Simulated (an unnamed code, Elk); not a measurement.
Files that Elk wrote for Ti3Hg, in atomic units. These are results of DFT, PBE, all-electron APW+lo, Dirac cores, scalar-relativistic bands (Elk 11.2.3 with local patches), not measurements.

```
CELL_PARAMETERS angstrom
4.16540 0.00000 0.00000
0.00000 4.16540 0.00000
0.00000 0.00000 4.16540
ATOMIC_POSITIONS crystal
Ti 0.00000 0.50000 0.50000
Ti 0.50000 0.00000 0.50000
Ti 0.50000 0.50000 0.00000
Hg 0.00000 0.00000 0.00000
```

The cell is COD entry 1522698, as deposited and not checked against the literature; nothing was relaxed.

Numerical set-up: a Γ-centred 7×7×7 k mesh, Fermi–Dirac smearing of 0.0272 eV, R·Kmax = 8 on the mean sphere radius, lmax = 10, no spin polarisation; the unnamed code's LAPW agrees with Elk's plain run of this crystal in finding no gap (where the two part, Elk's levels and gaps are left out).

EFG.OUT

```
(electric field gradient tensor is in Cartesian coordinates)
Species :    1 (Ti), atom :    1
 EFG tensor :
  0.1734523782      0.8058126108E-17  0.3102894963E-16
  0.8058126108E-17 -0.8672618910E-01  0.1642928111E-16
  0.3102894963E-16  0.1642928111E-16 -0.8672618910E-01
 trace :   0.9714451465E-16
 eigenvalues :
 -0.8672618910E-01 -0.8672618910E-01  0.1734523782    
Species :    1 (Ti), atom :    2
 EFG tensor :
 -0.8672618910E-01 -0.6176685628E-16 -0.1721931485E-16
 -0.6176685628E-16  0.1734523782      0.1026783069E-16
 -0.1721931485E-16  0.1026783069E-16 -0.8672618910E-01
 trace :   0.2858824288E-14
 eigenvalues :
 -0.8672618910E-01 -0.8672618910E-01  0.1734523782    
Species :    1 (Ti), atom :    3
 EFG tensor :
 -0.8672618910E-01  0.6877793766E-17  0.4547193636E-16
  0.6877793766E-17 -0.8672618910E-01 -0.3941069557E-16
  0.4547193636E-16 -0.3941069557E-16  0.1734523782    
 trace :  -0.2775557562E-15
 eigenvalues :
 -0.8672618910E-01 -0.8672618910E-01  0.1734523782    
Species :    2 (Hg), atom :    1
 EFG tensor :
  0.1174186402E-17 -0.1564273667E-16  0.3393820415E-16
 -0.1564273667E-16 -0.2223072642E-16 -0.5295354637E-17
  0.3393820415E-16 -0.5295354637E-17  0.2105654001E-16
 trace :   0.2434375450E-30
 eigenvalues :
 -0.3374140431E-16 -0.1538076002E-16  0.4912216433E-16
```

LINENGY.OUT

```
Species : 1 (Ti), atom : 1
 APW functions :
  l = 0, energy derivative = 0 :   0.1500000000    
  l = 1, energy derivative = 0 :   0.1500000000    
  l = 2, energy derivative = 0 :   0.1500000000    
  l = 3, energy derivative = 0 :   0.1500000000    
  l = 4, energy derivative = 0 :   0.1500000000    
  l = 5, energy derivative = 0 :   0.1500000000    
  l = 6, energy derivative = 0 :   0.1500000000    
  l = 7, energy derivative = 0 :   0.1500000000    
  l = 8, energy derivative = 0 :   0.1500000000    
  l = 9, energy derivative = 0 :   0.1500000000    
  l = 10, energy derivative = 0 :   0.1500000000    
 local-orbital functions :
  l.o. = 1, l = 0, energy derivative = 0 :   0.1500000000    
  l.o. = 1, l = 0, energy derivative = 1 :   0.1500000000    
  l.o. = 2, l = 1, energy derivative = 0 :   0.1500000000    
  l.o. = 2, l = 1, energy derivative = 1 :   0.1500000000    
  l.o. = 3, l = 2, energy derivative = 0 :   0.1500000000    
  l.o. = 3, l = 2, energy derivative = 1 :   0.1500000000    
  l.o. = 4, l = 0, energy derivative = 0 :   0.1500000000    
  l.o. = 4, l = 0, energy derivative = 0 :   -1.786283916    
  l.o. = 5, l = 1, energy derivative = 0 :   0.1500000000    
  l.o. = 5, l = 1, energy derivative = 0 :  -0.9103515664    
  l.o. = 6, l = 2, energy derivative = 0 :   0.1500000000    
  l.o. = 6, l = 2, energy derivative = 1 :   0.1500000000    
  l.o. = 6, l = 2, energy derivative = 2 :   0.1500000000    
Species : 1 (Ti), atom : 2
 APW functions :
  l = 0, energy derivative = 0 :   0.1500000000    
  l = 1, energy derivative = 0 :   0.1500000000    
  l = 2, energy derivative = 0 :   0.1500000000    
  l = 3, energy derivative = 0 :   0.1500000000    
  l = 4, energy derivative = 0 :   0.1500000000    
  l = 5, energy derivative = 0 :   0.1500000000    
  l = 6, energy derivative = 0 :   0.1500000000    
  l = 7, energy derivative = 0 :   0.1500000000    
  l = 8, energy derivative = 0 :   0.1500000000    
  l = 9, energy derivative = 0 :   0.1500000000    
  l = 10, energy derivative = 0 :   0.1500000000    
 local-orbital functions :
  l.o. = 1, l = 0, energy derivative = 0 :   0.1500000000    
  l.o. = 1, l = 0, energy derivative = 1 :   0.1500000000    
  l.o. = 2, l = 1, energy derivative = 0 :   0.1500000000    
  l.o. = 2, l = 1, energy derivative = 1 :   0.1500000000    
  l.o. = 3, l = 2, energy derivative = 0 :   0.1500000000    
  l.o. = 3, l = 2, energy derivative = 1 :   0.1500000000    
  l.o. = 4, l = 0, energy derivative = 0 :   0.1500000000    
  l.o. = 4, l = 0, energy derivative = 0 :   -1.786283916    
  l.o. = 5, l = 1, energy derivative = 0 :   0.1500000000    
  l.o. = 5, l = 1, energy derivative = 0 :  -0.9103515664    
  l.o. = 6, l = 2, energy derivative = 0 :   0.1500000000    
  l.o. = 6, l = 2, energy derivative = 1 :   0.1500000000    
  l.o. = 6, l = 2, energy derivative = 2 :   0.1500000000    
Species : 1 (Ti), atom : 3
 APW functions :
  l = 0, energy derivative = 0 :   0.1500000000    
  l = 1, energy derivative = 0 :   0.1500000000    
  l = 2, energy derivative = 0 :   0.1500000000    
  l = 3, energy derivative = 0 :   0.1500000000    
  l = 4, energy derivative = 0 :   0.1500000000    
  l = 5, energy derivative = 0 :   0.1500000000    
  l = 6, energy derivative = 0 :   0.1500000000    
  l = 7, energy derivative = 0 :   0.1500000000    
  l = 8, energy derivative = 0 :   0.1500000000    
  l = 9, energy derivative = 0 :   0.1500000000    
  l = 10, energy derivative = 0 :   0.1500000000    
 local-orbital functions :
  l.o. = 1, l = 0, energy derivative = 0 :   0.1500000000    
  l.o. = 1, l = 0, energy derivative = 1 :   0.1500000000    
  l.o. = 2, l = 1, energy derivative = 0 :   0.1500000000    
  l.o. = 2, l = 1, energy derivative = 1 :   0.1500000000    
  l.o. = 3, l = 2, energy derivative = 0 :   0.1500000000    
  l.o. = 3, l = 2, energy derivative = 1 :   0.1500000000    
  l.o. = 4, l = 0, energy derivative = 0 :   0.1500000000    
  l.o. = 4, l = 0, energy derivative = 0 :   -1.786283916    
  l.o. = 5, l = 1, energy derivative = 0 :   0.1500000000    
  l.o. = 5, l = 1, energy derivative = 0 :  -0.9103515664    
  l.o. = 6, l = 2, energy derivative = 0 :   0.1500000000    
  l.o. = 6, l = 2, energy derivative = 1 :   0.1500000000    
  l.o. = 6, l = 2, energy derivative = 2 :   0.1500000000    
Species : 2 (Hg), atom : 1
 APW functions :
  l = 0, energy derivative = 0 :   0.1500000000    
  l = 1, energy derivative = 0 :   0.1500000000    
  l = 2, energy derivative = 0 :   0.1500000000    
  l = 3, energy derivative = 0 :   0.1500000000    
  l = 4, energy derivative = 0 :   0.1500000000    
  l = 5, energy derivative = 0 :   0.1500000000    
  l = 6, energy derivative = 0 :   0.1500000000    
  l = 7, energy derivative = 0 :   0.1500000000    
  l = 8, energy derivative = 0 :   0.1500000000    
  l = 9, energy derivative = 0 :   0.1500000000    
  l = 10, energy derivative = 0 :   0.1500000000    
 local-orbital functions :
  l.o. = 1, l = 0, energy derivative = 0 :   0.1500000000    
  l.o. = 1, l = 0, energy derivative = 1 :   0.1500000000    
  l.o. = 2, l = 1, energy derivative = 0 :   0.1500000000    
  l.o. = 2, l = 1, energy derivative = 1 :   0.1500000000    
  l.o. = 3, l = 2, energy derivative = 0 :   0.1500000000    
  l.o. = 3, l = 2, energy derivative = 1 :   0.1500000000    
  l.o. = 4, l = 1, energy derivative = 0 :   0.1500000000    
  l.o. = 4, l = 1, energy derivative = 0 :   -2.044923006    
  l.o. = 5, l = 2, energy derivative = 0 :   0.1500000000    
  l.o. = 5, l = 2, energy derivative = 0 :   0.5331653528E-01
```

EVALCORE.OUT

```
Species :    1 (Ti), atom :    1
 n =  1, l =  0, k =  1 :   -178.3879147    
 n =  2, l =  0, k =  1 :   -19.21899012    
 n =  2, l =  1, k =  1 :   -15.95457228    
 n =  2, l =  1, k =  2 :   -15.74244279    
Species :    1 (Ti), atom :    2
 n =  1, l =  0, k =  1 :   -178.3879147    
 n =  2, l =  0, k =  1 :   -19.21899012    
 n =  2, l =  1, k =  1 :   -15.95457228    
 n =  2, l =  1, k =  2 :   -15.74244279    
Species :    1 (Ti), atom :    3
 n =  1, l =  0, k =  1 :   -178.3879147    
 n =  2, l =  0, k =  1 :   -19.21899012    
 n =  2, l =  1, k =  1 :   -15.95457228    
 n =  2, l =  1, k =  2 :   -15.74244279    
Species :    2 (Hg), atom :    1
 n =  1, l =  0, k =  1 :   -3051.632607    
 n =  2, l =  0, k =  1 :   -540.0908301    
 n =  2, l =  1, k =  1 :   -518.0755742    
 n =  2, l =  1, k =  2 :   -446.4823864    
 n =  3, l =  0, k =  1 :   -127.8648860    
 n =  3, l =  1, k =  1 :   -117.9715405    
 n =  3, l =  1, k =  2 :   -102.1124373    
 n =  3, l =  2, k =  2 :   -85.77715097    
 n =  3, l =  2, k =  3 :   -82.37981143    
 n =  4, l =  0, k =  1 :   -27.81911968    
 n =  4, l =  1, k =  1 :   -23.58046320    
 n =  4, l =  1, k =  2 :   -19.75101291    
 n =  4, l =  2, k =  2 :   -12.83538574    
 n =  4, l =  2, k =  3 :   -12.12152083    
 n =  4, l =  3, k =  3 :   -3.222453070    
 n =  4, l =  3, k =  4 :   -3.068250992    
 n =  5, l =  0, k =  1 :   -3.945049428
```

Convert the first atom's largest eigenvalue in EFG.OUT to Vzz in SI units.

Elk prints second derivatives of an electron's potential energy, so Vzz = −(0.1735) × 9.7174×10²¹ V/m² = -1.69×10²¹ V/m².

The reference level, the Fermi level, lies at 0.29849 Ha. How far below it, in eV, is the 2p3/2 level of the first atom?

436.50 eV.

Wall-clock with 4 atoms in the input: unnamed code, 32 s, on one thread (processor not recorded). Time covers all that its run computed. The unnamed code was a development build.
